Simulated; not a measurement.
A crystal relaxed with r2SCAN in a plane-wave code has space group I4/mmm (No. 139) and a = 4.121 Å, c = 12.752 Å.

```
atom  site       x       y       z
  Sr    4e  0.0000  0.0000  0.3528
  Xx    2a  0.0000  0.0000  0.0000
   O    4e  0.0000  0.0000  0.1653
   O    4c  0.0000  0.5000  0.0000
```

The r2SCAN gap is indirect, 3.77 eV (X to Γ), below the direct gap of 3.90 eV at Γ. The lowest empty level at M lies only 31 meV higher, so the place of the conduction bottom isn't settled. The HSE06 gap is indirect, 4.73 eV (X to Γ), below the direct gap of 4.95 eV at Γ. The lowest empty level at M lies only 35 meV higher, so the place of the conduction bottom isn't settled. PBE gives an indirect gap of 3.25 eV, from X to Γ; the least direct gap is 3.37 eV at Γ. The lowest empty level at M lies only 32 meV higher, so the place of the conduction bottom isn't settled. Meshes: r2SCAN 8×8×8, HSE06 6×6×6, PBE 8×8×8.

Problem. Which element is Xx?
A. Zr
B. Ti
C. Hf
D. Sn

Solution. A. Xx is Zr: a 7-atom cell of Sr₂ZrO₄ (I4/mmm) from a materials database. Around Sr lie 9 O at 2.39–2.92 Å; around Zr lie 6 O at 2.06–2.11 Å; around O lie 1 Zr at 2.11 Å and 5 Sr at 2.39–2.92 Å; around O lie 2 Zr at 2.06 Å and 4 Sr at 2.79 Å.

No spin polarisation and no zero-point or thermal motion.

The runs are scalar-relativistic, without spin-orbit coupling.

Cost: 6 timed runs behind this (inputs of 7 atoms) took 5.4 s to 3.5 min of wall time each (median 29 s), on 4 threads of Arm Neoverse V2. Of these: PBE band structure, 5.4 s; r2SCAN single point, 8 s; PBE relaxation, 20 s; r2SCAN relaxation, 37 s; HSE06 single point, 3.5 min. The times give a sense of scale, and aren't a controlled comparison. The hosts were shared, and the program was a development build.
